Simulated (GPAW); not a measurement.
Crystal: TePd.

```
Te Pd
1.0
     4.15210    0.00000    0.00000
    -2.07605    3.59582    0.00000
     0.00000    0.00000    5.67190
Te Pd
2 2
Direct
  0.66667 0.33333 0.75000
  0.33333 0.66667 0.25000
  0.00000 0.00000 0.50000
  0.00000 0.00000 0.00000
```

```yaml
Program: GPAW 26.7.0
Task: relaxation of cell and atoms
Functional: PBEsol
Dispersion: D3(BJ)+ATM
Potentials_or_basis: PAW data sets generated in the run's folder for this functional
Cutoff: 600 eV
Basis: pw
k_mesh: 5 × 5 × 3
Occupations: fermi-dirac, width 0.05 eV
Spin: no spin polarisation
```

At the start: pressure -4.7 GPa; volume 21.17 Å³/atom.

Question: How do energy, volume and symmetry change on relaxing?

Answer: Over 8 steps the energy falls by 13.4 meV/atom and the volume is 20.33 Å³/atom (-4.0 %); space group P6_3/mmc (No. 194, to 0.05 Å).

Step by step:
| step | energy change (eV) | largest force (eV/Å) | pressure (GPa) | volume (Å³) |
| --- | --- | --- | --- | --- |
| 1 | 0.0000 | 0.0000 | -4.69 | 84.68 |
| 2 | -0.0155 | 0.0000 | -3.99 | 84.12 |
| 3 | -0.0526 | 0.0000 | 0.34 | 81.11 |
| 4 | -0.0528 | 0.0000 | 0.02 | 81.31 |
| 5 | -0.0529 | 0.0000 | -0.04 | 81.34 |
| 6 | -0.0535 | 0.0000 | -0.22 | 81.46 |
| 7 | -0.0537 | 0.0000 | -0.15 | 81.41 |
| 8 | -0.0538 | 0.0000 | -0.03 | 81.33 |

Final structure:
```
Te Pd
1.0
     4.11219    0.00000    0.00000
    -2.05609    3.56126    0.00000
     0.00000    0.00000    5.55388
Te Pd
2 2
Direct
  0.66667 0.33333 0.75000
  0.33333 0.66667 0.25000
  0.00000 0.00000 0.50000
  0.00000 0.00000 0.00000
```

Caveat: the k mesh is coarse (spacing up to 0.37 Å⁻¹), so the values aren't converged; the real-space grid changes only in steps as the cell moves; pairwise dispersion overbinds metals, which lowers pressure and volume.

The GPAW run behind this (4 atoms in its input) took 2.9 min on one thread of Arm Neoverse V2. The host was shared with other jobs, which can slow a run.
